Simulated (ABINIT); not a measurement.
# TiPd (Pm-3m) in ABINIT: settings compared, part 2 of 2

ABINIT 10.8.3 (patched build).

## (4) Band structure, LDA

run.abi reads:

```
# Datasets: ground state, then fixed potential
ndtset 2

# Pseudopotentials
pp_dirpath "./"
pseudos "Pd.LDA_PW-JTH.xml, Ti.LDA_PW-JTH.xml"

# Structure
acell 3*1.0 Angstrom
rprim
     3.1800000000     0.0000000000     0.0000000000
     0.0000000000     3.1800000000     0.0000000000
     0.0000000000     0.0000000000     3.1800000000
ntypat 2
znucl 46 22
natom 2
typat 1 2
xcart
     0.0000000000     0.0000000000     0.0000000000
     3.0046645382     3.0046645382     3.0046645382

# Plane-wave basis
ecut 23.0
pawecutdg 45.0

# Exchange and correlation
ixc 7

# Bands and occupations
occopt 3
tsmear 0.05 eV

# SCF cycle
nstep 100

# Output
iomode 3
prtwf 0
prteig 0
prtebands 0
prtden1 1

# Dataset 1
kptopt1 1
ngkpt1 8 8 8
nshiftk1 1
shiftk1 0.0 0.0 0.0
nband1 19
tolvrs1 1.0e-9

# Dataset 2: bands along G-X-M-G-R-X
iscf2 -2
getden2 1
nband2 23
nbdbuf2 2
tolwfr2 1.0e-12
kptopt2 -5
ndivsm2 5
prteig2 1
prtvol2 -3
kptbounds2
     0.0000000000     0.0000000000     0.0000000000
     0.0000000000     0.5000000000     0.0000000000
     0.5000000000     0.5000000000     0.0000000000
     0.0000000000     0.0000000000     0.0000000000
     0.5000000000     0.5000000000     0.5000000000
     0.0000000000     0.5000000000     0.0000000000
```

Potentials or basis: JTH PAW LDA v2.0.

On the command line:

```bash
> abinit run.abi > log 2>&1
```

run.abo:

```text
.Version 10.8.3 of ABINIT
 DATASET    1 : space group Pm -3 m (#221); Bravais cP (primitive cubic)
================================================================================
 Values of the parameters that define the memory need for DATASET  1.
     intxc =       0    ionmov =       0      iscf =      17    lmnmax =      18
     lnmax =       6     mgfft =      27  mpssoang =       3    mqgrid =    3001
     natom =       2  nloc_mem =       2    nspden =       1   nspinor =       1
    nsppol =       1      nsym =      48    n1xccc =       1    ntypat =       2
    occopt =       3   xclevel =       1
       mpw =        1157          nfft =       19683          nkpt =          35
 PAW method is used; the additional fine FFT grid is defined by:
   mgfftf=        40    nfftf =     64000
================================================================================
================================================================================

 DATASET    2 : space group Pm -3 m (#221); Bravais cP (primitive cubic)
================================================================================
 Values of the parameters that define the memory need for DATASET  2.
     intxc =       0    ionmov =       0      iscf =      -2    lmnmax =      18
     lnmax =       6     mgfft =      27  mpssoang =       3    mqgrid =    3001
     natom =       2  nloc_mem =       2    nspden =       1   nspinor =       1
    nsppol =       1      nsym =      48    n1xccc =       1    ntypat =       2
    occopt =       3   xclevel =       1
       mpw =        1171          nfft =       19683          nkpt =          34
[... 782 lines left out ...]
   0.38573    0.43467    0.46775    0.49057    0.73177    0.76211    0.77972
 kpt#  32, nband= 23, wtk=  1.00000, kpt=  0.1429  0.5000  0.1429 (reduced coord)
  -2.75270   -1.72388   -1.49626   -1.49497   -1.49495   -0.86531   -0.86027   -0.86016
   0.20420    0.20903    0.21978    0.23302    0.25030    0.29217    0.33731    0.36228
   0.37921    0.42800    0.43068    0.47629    0.78372    0.80754    0.82213
 kpt#  33, nband= 23, wtk=  1.00000, kpt=  0.0714  0.5000  0.0714 (reduced coord)
  -2.75272   -1.72405   -1.49625   -1.49476   -1.49475   -0.86559   -0.85956   -0.85953
   0.19412    0.21497    0.22380    0.24230    0.26501    0.26796    0.34292    0.34354
   0.38043    0.39563    0.42523    0.47240    0.84295    0.85889    0.87713
 kpt#  34, nband= 23, wtk=  1.00000, kpt=  0.0000  0.5000  0.0000 (reduced coord)
  -2.75273   -1.72411   -1.49625   -1.49468   -1.49468   -0.86569   -0.85931   -0.85931
   0.19067    0.21344    0.24158    0.24664    0.24664    0.27195    0.33588    0.34704
   0.38055    0.38055    0.42269    0.47200    0.89952    0.89952    0.92076

== END DATASET(S) ==============================================================
================================================================================

 -outvars: echo values of variables after computation  --------
            acell      1.8897261259E+00  1.8897261259E+00  1.8897261259E+00 Bohr
           etotal1    -1.8783742895E+02
            fcart1    -0.0000000000E+00 -0.0000000000E+00 -0.0000000000E+00
                      -0.0000000000E+00 -0.0000000000E+00 -0.0000000000E+00
            rprim      3.1800000000E+00  0.0000000000E+00  0.0000000000E+00
                       0.0000000000E+00  3.1800000000E+00  0.0000000000E+00
                       0.0000000000E+00  0.0000000000E+00  3.1800000000E+00
           strten1     3.7936500307E-04  3.7936500307E-04  3.7936500307E-04
                       0.0000000000E+00  0.0000000000E+00  0.0000000000E+00
           xangst      0.0000000000E+00  0.0000000000E+00  0.0000000000E+00
                       1.5900000000E+00  1.5900000000E+00  1.5900000000E+00
             xred      0.0000000000E+00  0.0000000000E+00  0.0000000000E+00
                       5.0000000000E-01  5.0000000000E-01  5.0000000000E-01
 Calculation completed.
```

Results:

| Property | Result |
| --- | --- |
| Free energy | -5111.3168 eV |
| Pressure | -11.2 GPa |
| Band gap on the k mesh | none (metal or under the smearing width) |
| Valence electrons inside the program's atomic spheres | Pd 16.99; Ti 10.09 |

Levels at the corners of the path, in eV from the Fermi level:
| point | band 12 | band 13 | band 14 | band 15 | band 16 | band 17 | band 18 | band 19 |
| --- | --- | --- | --- | --- | --- | --- | --- | --- |
| Γ | -2.97 | -2.97 | -2.97 | 0.46 | 0.46 | 2.13 | 2.13 | 2.13 |
| X | -3.27 | -3.27 | -2.58 | -0.84 | -0.53 | 0.38 | 0.38 | 1.52 |
| M | -3.90 | -1.88 | -0.72 | 0.58 | 0.58 | 0.88 | 2.17 | 2.17 |
| Γ | -2.97 | -2.97 | -2.97 | 0.46 | 0.46 | 2.13 | 2.13 | 2.13 |
| R | -1.83 | -1.83 | -1.64 | -1.64 | -1.64 | 2.31 | 2.31 | 6.57 |
| X | -3.27 | -3.27 | -2.58 | -0.84 | -0.53 | 0.38 | 0.38 | 1.52 |

## (5) Summary

| task | level | potentials or basis | cutoff (eV) | fine-grid cutoff | gap on the mesh (eV) | pressure (GPa) |
| --- | --- | --- | --- | --- | --- | --- |
| band structure | PBE | SG15 NC PBE v1.2 | 1143 | - | none | -0.5 |
| equation of state | LDA | JTH PAW LDA v2.0 | 626 | 1224.51 eV | - | - |
| band structure | LDA | JTH PAW LDA v2.0 | 626 | 1224.51 eV | none | -11.2 |

Alike in all rows: no spin polarisation; cell as given; k mesh 8 × 8 × 8; smearing fermi-dirac 0.05 eV.

Caveats: pressures at fixed basis lie under the slope of the energies (some runs).

Total energies depend on the potentials used, so only differences within one code and one set of settings carry meaning.
